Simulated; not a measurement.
# SnF₄: F jump into a vacancy

Method: DFT PBE+D3(BJ), scalar-relativistic, plane waves, PAW. Cutoff 420 eV, Γ-centred 4×4×2 k-points, Gaussian smearing of 0.05 eV. No spin polarisation.

The perfect supercell:

```
Sn F
1.0
     4.13867    4.13867    0.00000
    -4.13867    4.13867    0.00000
     0.00000    0.00000    8.15341
Sn F
4 16
Direct
  0.50000 0.00000 0.50000
  0.50000 0.50000 0.00000
  0.00000 0.50000 0.50000
  0.00000 0.00000 0.00000
  0.00000 0.00000 0.23324
  0.00000 0.50000 0.73324
  0.50000 0.50000 0.23324
  0.50000 0.00000 0.73324
  0.00000 0.00000 0.76676
  0.00000 0.50000 0.26676
  0.50000 0.50000 0.76676
  0.50000 0.00000 0.26676
  0.25000 0.75000 0.50000
  0.25000 0.25000 0.00000
  0.75000 0.25000 0.50000
  0.75000 0.75000 0.00000
  0.25000 0.25000 0.50000
  0.25000 0.75000 0.00000
  0.75000 0.75000 0.50000
  0.75000 0.25000 0.00000
```

Atom 13 (F) is removed, leaving a vacancy of charge +1 (uniform background), and atom 10 jumps 2.81 Å into it. The vacancy and the half-way point are each relaxed at fixed cell, keeping their symmetry. The supercell is small.

Task: How high does the half-way point lie?

Result: Symmetry doesn't hold the atom half-way in this supercell: it slides off along the path as the atoms relax and goes on to the other site, so this start gives no barrier.

Cost: 2 runs of about 7.6 core-minutes in all, on Intel Xeon Platinum 8488C (Sapphire Rapids) (shared hosts).